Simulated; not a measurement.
The system is CsMg3.

```xyz
4
Lattice="3.7526 0.0000 0.0000 0.0000 4.9008 0.0000 0.0000 0.0000 8.4345" Properties=species:S:1:pos:R:3 pbc="T T T"
Cs    1.8763    0.0000    1.1605
Mg    1.8763    2.4504    6.3178
Mg    0.0000    2.4504    3.7886
Mg    0.0000    0.0000    5.6021
```

The cell comes from a database or a generator and needn't be the stable form of this composition.

* Program: an electronic-structure code
* Task: relaxation of cell and atoms
* Functional: PBEsol
* Potentials or basis: built-in PAW
* Cutoff: 420 eV (not typed: the program's choice for these potentials)
* k mesh: 5 × 5 × 3
* Occupations: fermi-dirac, width 0.05 eV
* Spin: no spin polarisation

At the start: volume 38.78 Å³/atom.

Q: Where does the relaxation end?

A: It ends after 9 steps and the volume is 35.85 Å³/atom (-7.5 %); space group Pmm2 (No. 25, to 0.05 Å).

The path:
```csv
step,energy change (eV),largest force (eV/Å),volume (Å³)
1,0.0000,0.0845,155.12
2,-0.0347,0.0433,151.92
3,-0.0533,0.0665,143.64
4,-0.0584,0.0333,142.75
5,-0.0628,0.0708,142.65
6,-0.0657,0.0313,143.21
7,-0.0663,0.0308,143.38
8,-0.0667,0.0012,143.41
9,-0.0666,0.0012,143.41
```

Final structure:
```
Cs Mg
1.0
     3.56650    0.00000    0.00000
     0.00000    5.08779    0.00000
     0.00000    0.00000    7.90316
Cs Mg
1 3
Cartesian
  1.7832 0.0000 1.0899
  1.7832 2.5439 5.9834
  0.0000 2.5439 3.5160
  0.0000 0.0000 5.2171
```

Caveat: the plane-wave basis is chosen anew once the cell has moved, so the energies of steps on either side of that aren't comparable; the PAW data sets come from PBE, with cores solved anew for the run's functional, which leaves a small shift of forces and pressure.

Timing: the PBEsol cell relaxation behind this (4 atoms in its input) took 38 s of wall time on 2 threads of Arm Neoverse V1, with a peak memory of 0.4 GiB. Launch command: `dft run input.yaml --threads 2 --pin off --max-ram 5632MiB --backend cpu --events-out ev --progress --plain --runs-dir out`. The host was shared, so the time is rough. The program was a development build.
